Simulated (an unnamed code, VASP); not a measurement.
**CsI: VASP beside the unnamed code**

The input INCAR:

```
PREC = Accurate
ENCUT = 520
EDIFF = 1E-7
ISMEAR = -1
SIGMA = 0.05
LREAL = False
LASPH = True
NELM = 60
ALGO = Normal
ISIF = 2
LWAVE = False
LCHARG = False
GGA = PE
NBANDS = 15
```

Contents of KPOINTS:

```
regular mesh
0
Gamma
  6 6 6
```

Contents of POSCAR:

```
CsI
1.0
    0.0000000000      3.9050812520      3.9050812520
    3.9050812520      0.0000000000      3.9050812520
    3.9050812520      3.9050812520      0.0000000000
Cs I
1 1
Direct
    0.0000000000      0.0000000000      0.0000000000
    0.5000000000      0.5000000000      0.5000000000
```

The input input.yaml:

```yaml
crystal:
  lattice:
    - [0.0, 3.905081252, 3.905081252]
    - [3.905081252, 0.0, 3.905081252]
    - [3.905081252, 3.905081252, 0.0]
  atoms:
    - { symbol: Cs, position: [0.0, 0.0, 0.0] }
    - { symbol: I, position: [0.5, 0.5, 0.5] }
hamiltonian:
  xc: pbe
  pseudopotentials: { kind: paw }
kpoints:
  mp_grid: { grid: [6, 6, 6] }
scf:
  occupations: { method: fermi_dirac, width: 0.05 }
output:
  forces: true
  stress: true
  eigenvalues: true
```

The cell comes from a database or a generator and needn't be the stable form of this composition.

Alike in both runs: task single point; functional PBE; k mesh 6 × 6 × 6; occupations fermi-dirac, width 0.05 eV; no spin polarisation.

|  | VASP | unnamed code |
| --- | --- | --- |
| version | VASP 6.6.1 | unnamed code |
| potentials or method | VASP PAW PBE potentials, release 64 (Cs_sv, I) | unnamed-code PAW |
| plane-wave cutoff (eV) | 520 | 420 |
| valence electrons in the cell | 16 | 26 |

|  | VASP | unnamed code | unnamed code less VASP |
| --- | --- | --- | --- |
| gap on the k mesh at the Fermi level (eV) | 3.90 | 3.91 | +0.010 |
| least direct gap on the mesh (eV) | 3.90 | 3.91 | +0.010 |
| pressure (GPa) | 0.2 | 0.1 | -0.02 |

The two sets of potentials don't hold the same shells in valence.

Caveats: spin-orbit coupling is left out, which moves the levels of the heavy elements. A hybrid or GW would open this gap; PBE tends to underestimate it.

Run times:

|  | VASP | unnamed code |
| --- | --- | --- |
| wall time | not given | 1.7 s |
| run on | 1 core | 1 thread |
| processor | Intel Xeon Platinum 8488C (Sapphire Rapids) | Intel Xeon at 2.3 GHz |
| launch command | `mpirun -np 1 vasp_std > vasp.out` | `dft run input.yaml --threads 1 --pin off --max-ram 3584MiB --backend cpu --events-out ev --progress --plain --runs-dir out` |

Each run was timed once on a host shared with other jobs, which can slow it. A run may also have computed things that aren't shown. The unnamed code was a development build.
